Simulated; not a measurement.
# MoPt: the effect of functional

The system is MoPt.

```
CELL_PARAMETERS angstrom
2.87681 0.00000 0.00000
-1.43841 2.49139 0.00000
0.00000 0.00000 4.61588
ATOMIC_POSITIONS crystal
Pt 0.33333 0.66667 0.50000
Mo 0.66667 0.33333 0.00000
```

The cell comes from a database or a generator and needn't be the stable form of this composition.

The cell isn't the ideal one: volume scaled by 1.06.

Alike in all runs:

```yaml
Program: an electronic-structure code
Task: single point
Potentials_or_basis: all-electron LAPW, scalar-relativistic
Cutoff: 248 eV (chosen from the basis error)
Basis_error_allowed: 0.001 eV/atom
k_mesh: 11 × 11 × 6
Occupations: fermi-dirac, width 0.05 eV
Spin: no spin polarisation
```

```tsv
functional	pressure (GPa)
LDA	-27.3
PBEsol	?
r2SCAN	-19.3
```

Q: What does the run with functional PBEsol give?

A: Pressure -23.0 GPa.

Timing: 3 timed runs behind this (inputs of 2 atoms) took 95 s to 1.8 min of wall time each, on one thread of Arm Neoverse N1. The hosts were shared, so the times are rough. The program was a development build.
